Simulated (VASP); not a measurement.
Input of a VASP 6.6.1 run:

Contents of INCAR:

```
SYSTEM = AlP
ALGO = Normal
EDIFF = 1E-6
ENCUT = 500
GGA = PE
GGA_COMPAT = .FALSE.
ISIF = 2
ISMEAR = -1
LASPH = .TRUE.
LCHARG = .FALSE.
LREAL = .FALSE.
LWAVE = .FALSE.
NBANDS = 11
NELM = 120
PREC = Accurate
SIGMA = 0.05
```

The input KPOINTS:

```
k-points
0
G
  8 8 8
  0 0 0
```

The input POSCAR:

```
AlP
1.0
    0.0000000000      2.7613659551      2.7613659551
    2.7613659551      0.0000000000      2.7613659551
    2.7613659551      2.7613659551      0.0000000000
P Al
1 1
Direct
    0.7500000000      0.7500000000      0.7500000000
    0.0000000000      0.0000000000      0.0000000000
```

Potentials or basis: VASP PAW PBE potentials, release 64 (P, Al).

Command:

```sh
$ cat potpaw_PBE.64/P/POTCAR potpaw_PBE.64/Al/POTCAR > POTCAR
$ mpirun -np 1 vasp_std > vasp.out
```

Q: Estimate the pressure.

A: -0.8 GPa.

Q: Predict the band gap on the k mesh.

A: 1.65 eV, indirect (least direct gap 3.01 eV).

**The experiment to reproduce.**

From a printed reference work, data compilation, for a bulk crystal of AlP at 4.2 K: band gap 2.505 eV (indirect).

Against the measured gap of AlP, 2.505 eV (indirect; 4.2 K; a printed reference work, data compilation), the calculated 1.65 eV is off by -0.86 eV. The value is that of PBE on a finite k mesh, which can miss the band edges, without temperature or zero-point motion. Semilocal functionals fall short of measured gaps as a rule.

Timing: the PBE single point behind this (2 atoms in its input) took 8.9 s (wall time) on one MPI rank of Intel Xeon Platinum 8375C (Ice Lake). The host was shared, so the time is rough.
